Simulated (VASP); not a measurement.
Runs of VASP 6.6.1 on TaC. The structure is cubic, space group Fm-3m (No. 225). The conventional cell has a = 4.446 Å, b = 4.446 Å, c = 4.446 Å, α = 90.00°, β = 90.00°, γ = 90.00°. Ta (site symmetry m-3m) has 6 C at 2.22 Å as nearest neighbours. C (site symmetry m-3m) is surrounded by 6 Ta at 2.22 Å. 

| task | potentials or basis | cell | k mesh | cutoff (eV) | smearing | mesh quality | gap on the mesh (eV) | pressure (GPa) |
| --- | --- | --- | --- | --- | --- | --- | --- | --- |
| single point | VASP PAW PBE potentials, release 64 (Ta_pv, C) | as given | 10 × 10 × 10 | 520 | fermi-dirac 0.05 eV | not flagged | none | (a) |
| single point | VASP PAW PBE potentials, release 64 (Ta_sv_GW, C_GW) | as given | 5 × 5 × 5 | 450 | gaussian 0.02 eV | coarse | none | - |
| single point | VASP PAW PBE potentials, release 64 (Ta_sv_GW, C_GW) | as given | 5 × 5 × 5 | 500 | gaussian 0.02 eV | coarse | none | 5.9 |
| single point | VASP PAW PBE potentials, release 64 (Ta_pv, C) | atoms moved at random, drawn with an rms of 0.05 Å | 10 × 10 × 10 | 520 | fermi-dirac 0.05 eV | not flagged | none | 8.1 |

Alike in all rows: level PBE; no spin polarisation.

Question: Fill in the values left out.

Answer: (a) 7.3.

Caveats: some runs use coarse meshes; the cutoff is under 1.25 times the usual one of these potentials, so pressure, stress and relaxed cells hold a basis-set (Pulay) error (some runs).

A k mesh can miss the band edges, and the runs leave out spin-orbit coupling on Ta.

A gap of «none» marks a metal or a gap under the smearing width.

The runs don't all hold the same shells in valence.

Timing: 4 timed runs behind this (PBE single point; inputs of 2 atoms) took 3.1 to 61 s of wall time each, on one MPI rank of AMD EPYC 9R45 (Zen 5) or Intel Xeon Platinum 8488C (Sapphire Rapids). Launch command: `mpirun -np 1 vasp_std > vasp.out`. The hosts were shared with other jobs.
